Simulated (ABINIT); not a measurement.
Runs of ABINIT 10.8.3 (patched build) on SmS. It takes space group Fm-3m (No. 225, cubic). Conventional cell: a = 5.880 Å, b = 5.880 Å, c = 5.880 Å, α = 90.00°, β = 90.00°, γ = 90.00°. Around Sm (site symmetry m-3m) lie 6 S at 2.94 Å. S (site symmetry m-3m) is surrounded by 6 Sm at 2.94 Å. 

| task | level | potentials or basis | cell | cutoff (eV) | fine-grid cutoff | gap on the mesh (eV) | pressure (GPa) | moment (μB) |
| --- | --- | --- | --- | --- | --- | --- | --- | --- |
| single point | r2SCAN | unnamed-code PAW PBE default generated set, frozen core | as given | 490 | 979.61 eV | none | -1.2 | 5.91 |
| band structure | PBEsol | JTH PAW PBE v2.0 | as given | 544 | 1088.46 eV | none | -5.7 | 5.89 |
| single point | r2SCAN | JTH PAW PBE v2.0 | as given | 653 | 1251.72 eV | none | -2.2 | (a) |
| single point | PBEsol | JTH PAW PBE v2.0 | atoms moved at random, drawn with an rms of 0.05 Å | 544 | 1088.46 eV | none | -5.7 | 5.89 |

Alike in all rows: spin collinear, ferromagnetic start; k mesh 8 × 8 × 8; smearing fermi-dirac 0.05 eV.

Estimate the missing entries.

(a) 5.87.

Caveats: the magnetic or orbital state may not be the lowest; the PAW data sets were made with another functional, which shifts forces and pressure a little; spin-orbit coupling is left out, which moves the levels of the heavy elements; without U or exact exchange the f levels are misplaced, which can close gaps and shift moments and volumes.

A k mesh can miss the band edges, and the runs leave out spin-orbit coupling on Sm.

A gap of «none» marks a metal or a gap under the smearing width.

Wall time of the runs with 2 atoms in the input: PBEsol band structure, 59 s on 4 MPI ranks of Intel Xeon 6975P-C (Granite Rapids); r2SCAN single point (2 runs), 2.9 to 4.6 min each on 4 MPI ranks of AMD EPYC 7R43 (Zen 3); PBEsol single point, 4.7 min on 4 MPI ranks of Intel Xeon 6975P-C (Granite Rapids). Launch command: `mpirun --bind-to none -np 4 abinit run.abi > log 2>&1`. The times give a sense of scale, and aren't a controlled comparison. The hosts were shared, so the times are rough.
